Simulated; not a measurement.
# Li2O (Fm-3m): further runs

One crystal, Li2O, is run at these levels: revPBE, BLYP; tasks: band structure.

Program: an electronic-structure code. These are calculated values, not measurements. Logs are shortened: lines on timing, memory, paths and dates and some standing lists are left out, and cuts for length are marked.

### 1 The structure

The structure is cubic, space group Fm-3m (No. 225). Conventional cell: a = 4.654 Å, b = 4.654 Å, c = 4.654 Å, α = 90.00°, β = 90.00°, γ = 90.00°. Around O (site symmetry m-3m) lie 8 Li at 2.02 Å. Around Li (site symmetry -43m) lie 4 O at 2.02 Å.

The cell comes from a database or a generator and needn't be the stable form of this composition.

### 2 Band structure, revPBE

Contents of input.yaml:

```yaml
crystal:
  lattice:
    - [0.0, 2.3268543819, 2.3268543819]
    - [2.3268543819, 0.0, 2.3268543819]
    - [2.3268543819, 2.3268543819, 0.0]
  atoms:
    - { symbol: O, position: [0.0, 0.0, 0.0] }
    - { symbol: Li, position: [0.25, 0.25, 0.25] }
    - { symbol: Li, position: [0.75, 0.75, 0.75] }
hamiltonian:
  xc: revpbe
  pseudopotentials: { kind: paw }
kpoints:
  mp_grid: { grid: [10, 10, 10] }
  band_path:
    path:
      - [[0.0, 0.0, 0.0], [0.5, 0.0, 0.5], [0.5, 0.25, 0.75], [0.375, 0.375, 0.75], [0.0, 0.0, 0.0], [0.5, 0.5, 0.5], [0.625, 0.25, 0.625], [0.5, 0.25, 0.75], [0.5, 0.5, 0.5], [0.375, 0.375, 0.75]]
      - [[0.625, 0.25, 0.625], [0.5, 0.0, 0.5]]
    npoints: 14
scf:
  occupations: { method: fermi_dirac, width: 0.05 }
  n_extra_bands: 7
output:
  forces: true
  stress: true
  eigenvalues: true
  fatbands: false
```

Potentials or basis: built-in PAW.

The run is started by

```console
dft run input.yaml --threads 2 --pin off --max-ram 5632MiB --backend cpu --events-out ev --progress --plain --runs-dir out
```

Standard output:

```text
Warning: RAYON_NUM_THREADS=2 ignored (pool sized by the plan → 2); use --threads N
scf.n_extra_bands = 7 over 6 filled bands (N_el = 12.0): the run solves 13 bands
Engine: dft, x86_64-unknown-linux-gnu
Pseudopotentials: kind: paw
Pseudopotential: O, paw, valence charge 6, recommended cutoff 420 eV (normal), O.paw
Pseudopotential: Li, paw, valence charge 3, recommended cutoff 420 eV (normal), Li.paw
Functional definition: revPBE
  parameter kappa = 1.245
  parameter beta = 0.06672455060314922
  exchange = pbe_x(kappa = kappa, mu = beta*pi^2/3)
  correlation = pbe_c(beta = beta)
Crystal: 3 atoms, lattice volume = 25.196 Å³
Basis set: ecut = 420 eV, 531 PW (Γ), exchange–correlation on 48×48×48 points (8 copies of the dense FFT grid, shifted against one another)
Bands: 13, of which v1, the nominal top of the filled ones, is band 6 counted from 1 (5 counted from 0)
Symmetry: 48 space group operations
Space group: Fm-3m (ITA 225), of the structure as read, at distance tolerance 2.9e-5 Å
k-points: 47 of 1000
Non-local potential: O, projectors of the file, l = 0: 2, l = 1: 2, l = 2: 1
Non-local potential: Li, projectors of the file, l = 0: 3, l = 1: 2, l = 2: 1
PAW form: soft (Blöchl's): semilocal exchange-correlation on the pseudo side does not see the compensation charge
PAW frozen core: O, regenerated for the run's functional, and the local potential with it (the file was generated under x = pbe(κ = 0.804, μ = 0.2195149727645171), c = pbe(β = 0.06672455060314922))
PAW one-centre angular grid: O, 110 points (default); XC on 64 Gauss nodes
PAW one-centre angular grid: Li, 110 points (default); XC on 64 Gauss nodes
Initial density: superposition of atomic densities (neutral atoms: chi_scale 0, normalization atom), corrected by the library's trained network
Initial wavefunctions: pseudopotential atomic-orbital guess
Functional: x = revpbe(κ = 1.245, μ = 0.2195149727645171), c = pbe(β = 0.06672455060314922)
SCF iter   1: F=—  HF=-982.123734 eV  |F-HF|=—  |Δ(HF+E_count)|=         —  Δρ=3.73e-3  dr2=3.69e-3  ethr=1.77e-3  ⟨swp⟩=5.0  Hψ=3041  notcnv=0  defer=9
preconditioner: auto → none  [insulator: Δε(μ)=5.109 eV  Ē_g=19.279 eV  σ=0.050 eV  W_gap=1.00  n_scr=8 (ndim 8)  ℏωp=20.9 eV  f_vac=0.000  D(μ)=0.00/eV (n_scr^D=0)  ε∞_Penn≈2.2]
SCF iter   2: F=—  HF=-982.122719 eV  |F-HF|=—  |Δ(HF+E_count)|=   1.02e-3  Δρ=1.35e-3  dr2=4.45e-4  ethr=3.08e-5  ⟨swp⟩=1.0  Hψ=987  notcnv=0  defer=72
SCF iter   3: F=—  HF=-982.122591 eV  |F-HF|=—  |Δ(HF+E_count)|=   1.28e-4  Δρ=2.75e-4  dr2=2.46e-5  ethr=3.70e-6  ⟨swp⟩=2.0  Hψ=803  notcnv=0  defer=72
SCF iter   4: F=—  HF=-982.122577 eV  |F-HF|=—  |Δ(HF+E_count)|=   1.42e-5  Δρ=5.58e-5  dr2=9.50e-7  ethr=2.05e-7  ⟨swp⟩=2.0  Hψ=675  notcnv=0  defer=72
iter 5 did not close the SCF: its close was put off for the readings that it lacked (scf_convergence_deferred on its scf_iter line)
SCF iter   5: F=-982.122577 eV  HF=-982.122577 eV  |F-HF|=1.22e-9  |Δ(HF+E_count)|=   5.29e-8  Δρ=5.32e-6  dr2=3.85e-9  ethr=7.91e-9  ⟨swp⟩=2.5  Hψ=747  notcnv=0  defer=72
SCF iter   6: F=-982.122577 eV  HF=-982.122577 eV  |F-HF|=3.19e-11  |Δ(HF+E_count)|=  7.98e-10  Δρ=4.24e-7  dr2=1.93e-11  ethr=3.21e-11  ⟨swp⟩=4.3  Hψ=2348  notcnv=0
SCF 1 converged in 6 iterations: F = -982.122577 eV  dr2 = 1.93e-11
NSCF: frozen V_eff on 142 k-points
SCF converged after 6 iterations
Free energy (F): -982.122577 eV
Harris-Foulkes:  -982.122577 eV  (|F-HF|=3.19e-11)
Internal energy: -982.122577 eV  (E = F + TS)
E sigma→0 (E₀):  -982.122577 eV
Fermi energy:    5.493406 eV
--- Per-component energies (eV) ---
  E_band       = -174.664633
  E_kinetic    = 222.609213
  E_local      = -573.596048  (includes V_loc(G=0)·N_el)
  E_nonlocal   = -18.900034
  E_hartree    = 190.345307
  E_xc         = -97.882838
  E_vxc        = -124.905473  (∫ρ·V_xc dr)
  E_paw        = -201.970146  (= ΣΔE_a)
  E_vpaw       = -60.565440  (= ΣTr[D̂ρ^β])
  E_aug_tail   = 0.002563  (compensation charges beyond the density's cutoff)
  E_ewald      = -502.715121
  E_core_change = -0.015474  (= ΣΔE_core)
  E_smearing   = -0.000000  (= −TS)
  E_closure    = 0.000000  (closes the sum)
  Σ components = -982.122577   (vs F -982.122577, Δ=0.00e0)
--- Forces (eV/Å), atoms counted from 1 ---
  atom   1  O     -0.00000000    -0.00000000     0.00000000
  atom   2  Li    -0.00000000    -0.00000000     0.00000000
  atom   3  Li     0.00000000     0.00000000     0.00000000
  max |Σ_I F_I| component: 2.78e-17 eV/Å
--- Stress (GPa, compression-positive) ---
        1.546809       0.000000       0.000000
       -0.000000       1.546809       0.000000
       -0.000000      -0.000000       1.546809
  P = ⅓ Tr σ = 1.5468 GPa (15.468 kbar)
--- Band table (eV; the first three rows and the last of 47) ---
  k-point 0: bands = ["-40.2664", "-39.9681", "-12.5598", "2.9218", "2.9218", "2.9218", "8.0976", "14.9147", "14.9147", "14.9147", "21.8483", "21.8483", "21.8483"]
  k-point 1: bands = ["-40.2579", "-39.9744", "-12.5405", "2.5913", "2.8769", "2.8769", "8.3757", "14.9176", "15.0558", "15.0558", "20.8231", "20.8231", "22.1590"]
  k-point 2: bands = ["-40.2338", "-39.9928", "-12.4883", "1.8312", "2.7639", "2.7639", "9.0758", "14.8026", "15.3152", "15.3152", "19.8309", "19.8309", "22.9942"]
  k-point 46: bands = ["-40.1166", "-40.0865", "-12.2811", "1.2185", "1.4352", "1.5124", "9.8010", "13.7072", "16.7494", "17.0774", "20.1255", "22.0349", "25.2647"]
```

It took 0.42 s on 2 threads of AMD EPYC 9R05 (Zen 5), shared host; peak memory 0.35 GiB.

Results:

```yaml
Free_energy: -982.1226 eV
Pressure: 1.5 GPa
Band_gap_on_the_k_mesh: 5.06 eV, indirect (least direct gap 5.18 eV)
Band_gap_along_the_path: 5.06 eV, indirect (least direct gap 5.18 eV)
```

Levels at the corners of the path, in eV from the valence-band top:
```tsv
point	band 2	band 3	band 4	band 5	band 6	band 7	band 8	band 9	band 10	band 11
Γ	-42.89	-15.48	0.00	0.00	0.00	5.18	11.99	11.99	11.99	18.93
X	-42.97	-15.21	-1.57	-1.32	-1.32	5.06	13.50	13.50	14.56	15.62
W	-43.02	-15.20	-1.74	-1.45	-1.45	7.19	10.41	13.99	13.99	18.07
K	-43.00	-15.21	-1.94	-1.48	-1.04	6.59	11.53	13.27	14.18	16.66
Γ	-42.89	-15.48	0.00	0.00	0.00	5.18	11.99	11.99	11.99	18.93
L	-43.03	-15.26	-2.69	-0.43	-0.43	9.16	9.71	12.10	12.10	17.77
U	-43.00	-15.21	-1.94	-1.48	-1.04	6.59	11.53	13.27	14.18	16.66
W	-43.02	-15.20	-1.74	-1.45	-1.45	7.19	10.41	13.99	13.99	18.07
L	-43.03	-15.26	-2.69	-0.43	-0.43	9.16	9.71	12.10	12.10	17.77
K	-43.00	-15.21	-1.94	-1.48	-1.04	6.59	11.53	13.27	14.18	16.66
U	-43.00	-15.21	-1.94	-1.48	-1.04	6.59	11.53	13.27	14.18	16.66
X	-42.97	-15.21	-1.57	-1.32	-1.32	5.06	13.50	13.50	14.56	15.62
```

Caveat: the pressure holds a Pulay correction of +0.4 GPa for the finite cutoff; the PAW data sets come from PBE, with cores solved anew for the run's functional, which leaves a small shift of forces and pressure.

### 3 Band structure, BLYP

Changes to input.yaml since step 2:

```diff
@@ -10,3 +10,3 @@
 hamiltonian:
-  xc: revpbe
+  xc: blyp
   pseudopotentials: { kind: paw }
```

Potentials or basis: built-in PAW.

The run is started by

```console
dft run input.yaml --threads 2 --pin off --max-ram 5632MiB --backend cpu --events-out ev --progress --plain --runs-dir out
```

Standard output:

```text
Warning: RAYON_NUM_THREADS=2 ignored (pool sized by the plan → 2); use --threads N
scf.n_extra_bands = 7 over 6 filled bands (N_el = 12.0): the run solves 13 bands
[... 4 set-up lines as earlier in the session ...]
Functional definition: BLYP
  parameter beta = 0.0042
  parameter a = 0.04918
  parameter b = 0.132
  parameter c = 0.2533
  parameter d = 0.349
  exchange = b88_x(beta = beta)
  correlation = lyp_c(a = a, b = b, c = c, d = d)
Crystal: 3 atoms, lattice volume = 25.196 Å³
Basis set: ecut = 420 eV, 531 PW (Γ), exchange–correlation on 48×48×48 points (8 copies of the dense FFT grid, shifted against one another)
Bands: 13, of which v1, the nominal top of the filled ones, is band 6 counted from 1 (5 counted from 0)
[... 2 set-up lines as earlier in the session ...]
k-points: 47 of 1000
[... 5 set-up lines as earlier in the session ...]
PAW one-centre angular grid: Li, 110 points (default); XC on 96 Gauss nodes
[... 11 lines left out ...]
SCF 1 converged in 6 iterations: F = -982.873361 eV  dr2 = 4.13e-11
NSCF: frozen V_eff on 142 k-points
SCF converged after 6 iterations
Free energy (F): -982.873361 eV
Harris-Foulkes:  -982.873361 eV  (|F-HF|=7.34e-11)
Internal energy: -982.873361 eV  (E = F + TS)
E sigma→0 (E₀):  -982.873361 eV
Fermi energy:    5.749000 eV
--- Per-component energies (eV) ---
  E_band       = -174.178316
  E_kinetic    = 222.624254
  E_local      = -575.885957  (includes V_loc(G=0)·N_el)
  E_nonlocal   = -17.325353
  E_hartree    = 191.380576
  E_xc         = -96.523781
  E_vxc        = -123.207772  (∫ρ·V_xc dr)
  E_paw        = -204.433380  (= ΣΔE_a)
  E_vpaw       = -63.147153  (= ΣTr[D̂ρ^β])
  E_aug_tail   = 0.002646  (compensation charges beyond the density's cutoff)
  E_ewald      = -502.715121
  E_core_change = 0.002754  (= ΣΔE_core)
  E_smearing   = -0.000000  (= −TS)
  E_closure    = 0.000000  (closes the sum)
  Σ components = -982.873361   (vs F -982.873361, Δ=0.00e0)
--- Forces (eV/Å), atoms counted from 1 ---
  atom   1  O     -0.00000000     0.00000000    -0.00000000
  atom   2  Li     0.00000000    -0.00000000     0.00000000
  atom   3  Li     0.00000000    -0.00000000    -0.00000000
  max |Σ_I F_I| component: 5.55e-17 eV/Å
--- Stress (GPa, compression-positive) ---
       -0.680689      -0.000000       0.000000
       -0.000000      -0.680689      -0.000000
       -0.000000       0.000000      -0.680689
  P = ⅓ Tr σ = -0.6807 GPa (-6.807 kbar)
--- Band table (eV; the first three rows and the last of 47) ---
  k-point 0: bands = ["-40.5261", "-40.2299", "-12.2536", "3.0666", "3.0666", "3.0666", "8.5060", "14.8977", "14.8977", "14.8977", "22.0039", "22.0039", "22.0039"]
  k-point 1: bands = ["-40.5177", "-40.2361", "-12.2345", "2.7460", "3.0212", "3.0212", "8.7703", "14.9176", "15.0418", "15.0418", "20.9714", "20.9714", "22.3365"]
  k-point 2: bands = ["-40.4938", "-40.2545", "-12.1827", "2.0019", "2.9067", "2.9067", "9.4438", "14.8538", "15.3187", "15.3187", "19.9453", "19.9453", "23.2251"]
  k-point 46: bands = ["-40.3778", "-40.3479", "-11.9768", "1.3797", "1.5880", "1.6588", "10.1695", "13.7968", "16.8456", "17.1976", "20.1581", "22.0083", "25.4587"]
```

Wall time 0.47 s (2 threads of AMD EPYC 9R05 (Zen 5), shared host); peak memory 0.33 GiB.

What came out:

```yaml
Free_energy: -982.8734 eV
Pressure: -0.7 GPa
Band_gap_on_the_k_mesh: 5.28 eV, indirect (least direct gap 5.44 eV)
Band_gap_along_the_path: 5.28 eV, indirect (least direct gap 5.44 eV)
```

Levels at the corners of the path, in eV from the valence-band top:
| point | band 2 | band 3 | band 4 | band 5 | band 6 | band 7 | band 8 | band 9 | band 10 | band 11 |
| --- | --- | --- | --- | --- | --- | --- | --- | --- | --- | --- |
| Γ | -43.30 | -15.32 | 0.00 | 0.00 | 0.00 | 5.44 | 11.83 | 11.83 | 11.83 | 18.94 |
| X | -43.38 | -15.05 | -1.56 | -1.33 | -1.33 | 5.28 | 13.40 | 13.40 | 14.55 | 15.58 |
| W | -43.43 | -15.04 | -1.72 | -1.44 | -1.44 | 7.42 | 10.34 | 13.95 | 13.95 | 17.93 |
| K | -43.41 | -15.05 | -1.92 | -1.47 | -1.05 | 6.79 | 11.50 | 13.20 | 14.16 | 16.58 |
| Γ | -43.30 | -15.32 | 0.00 | 0.00 | 0.00 | 5.44 | 11.83 | 11.83 | 11.83 | 18.94 |
| L | -43.43 | -15.10 | -2.64 | -0.43 | -0.43 | 9.40 | 9.71 | 12.04 | 12.04 | 17.57 |
| U | -43.41 | -15.05 | -1.92 | -1.47 | -1.05 | 6.79 | 11.50 | 13.20 | 14.16 | 16.58 |
| W | -43.43 | -15.04 | -1.72 | -1.44 | -1.44 | 7.42 | 10.34 | 13.95 | 13.95 | 17.93 |
| L | -43.43 | -15.10 | -2.64 | -0.43 | -0.43 | 9.40 | 9.71 | 12.04 | 12.04 | 17.57 |
| K | -43.41 | -15.05 | -1.92 | -1.47 | -1.05 | 6.79 | 11.50 | 13.20 | 14.16 | 16.58 |
| U | -43.41 | -15.05 | -1.92 | -1.47 | -1.05 | 6.79 | 11.50 | 13.20 | 14.16 | 16.58 |
| X | -43.38 | -15.05 | -1.56 | -1.33 | -1.33 | 5.28 | 13.40 | 13.40 | 14.55 | 15.58 |

Caveat: the pressure holds a Pulay correction of +0.6 GPa for the finite cutoff; the PAW data sets come from PBE, with cores solved anew for the run's functional, which leaves a small shift of forces and pressure.
